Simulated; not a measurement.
# Fe4N (Pm-3m): equation of state

The task here is to estimate one member of a computed series from the others.

Program: an electronic-structure code. Level of theory: DFT LDA, scalar-relativistic, plane waves, PAW. These are calculated values, not measurements.

### The system as given

The structure is cubic, space group Pm-3m (No. 221). The conventional cell has a = 3.636 Å, b = 3.636 Å, c = 3.636 Å, α = 90.00°, β = 90.00°, γ = 90.00°. Around Fe (site symmetry 4/mmm) lie 2 N at 1.82 Å. Around Fe (site symmetry m-3m) lie 12 Fe at 2.57 Å. Around N (site symmetry m-3m) lie 6 Fe at 1.82 Å.

Structure file:

```
Fe N
1.0
     3.63567    0.00000    0.00000
     0.00000    3.63567    0.00000
     0.00000    0.00000    3.63567
Fe N
4 1
Direct
  0.00000 0.50000 0.50000
  0.50000 0.50000 0.00000
  0.50000 0.00000 0.50000
  0.00000 0.00000 0.00000
  0.50000 0.50000 0.50000
```

An earlier run at LDA left this cell at 9.611 Å³/atom and -0.11 GPa (12×12×12 mesh).

Volume factors to run: 0.980, 1.020, 0.960, 1.040.

Set-up of the first run:

File input.yaml:

```yaml
crystal:
  lattice:
    - [3.6112652001, 0.0, 0.0]
    - [0.0, 3.6112652001, 0.0]
    - [0.0, 0.0, 3.6112652001]
  atoms:
    - { symbol: Fe, position: [0.0, 0.5, 0.5], spin: 1.22 }
    - { symbol: Fe, position: [0.5, 0.5, 0.0], spin: 1.22 }
    - { symbol: Fe, position: [0.5, 0.0, 0.5], spin: 1.22 }
    - { symbol: Fe, position: [0.0, 0.0, 0.0], spin: 3.17 }
    - { symbol: "N", position: [0.5, 0.5, 0.5] }
basis:
  ecutwfc: 420
  ecutrho_ratio: 4
kpoints:
  mp_grid: { grid: [12, 12, 12] }
hamiltonian:
  xc: lda
scf:
  occupations: { method: gaussian, width: 0.05 }
output:
  forces: true
  stress: true
  eigenvalues: true
  populations: true
magnetization:
  spin_polarized: true
```

Command:

```console
$ dft run input.yaml --threads 2 --pin off --max-ram 5120MiB --backend cpu --events-out ev --progress --plain --runs-dir out
```

Among the steps run: Scaling the volume by 0.980; Scaling the volume by 1.020; Volume × 0.960; Scaling the volume by 1.040.

One of the session's tables, all rows but one given; the rest of the session is left out.

It belongs to the step «The fit». 

| volume (Å³/atom) | energy (meV/atom) | pressure (GPa) | moment of atom 4 (μB) |
| --- | --- | --- | --- |
| 9.227 | 14.00 | 12.12 | 2.79 |
| 9.419 | 3.35 | 5.69 | 2.84 |
| 9.611 | 0.00 | -0.11 | 2.88 |
| 9.804 | ? | ? | ? |
| 9.996 | 12.05 | -9.67 | 2.94 |

Q: Estimate the row for volume (Å³/atom) = 9.804 from the others.

Worked estimate for «energy (meV/atom)». A straight line through the neighbours (9.611, 0.00) and (9.996, 12.05) gives 0.00 + (12.05 − 0.00) × (9.804 − 9.611) / (9.996 − 9.611) = 6.04; a parabola fitted to 3 rows on both sides gives 2.91.

The run gave: energy (meV/atom): 3.11; pressure (GPa): -5.10; moment of atom 4 (μB): 2.92. In «energy (meV/atom)» the line misses by +2.93 and the parabola by -0.20.

To keep in mind: Warnings in the runs' records: stability check not made.

Timing: 5 of the runs behind this (inputs of 5 atoms) needed 28 to 88 s of wall time each (median 33 s), on 2 threads of Intel Xeon at 2.7 GHz. The hosts were shared, and the program was a development build.
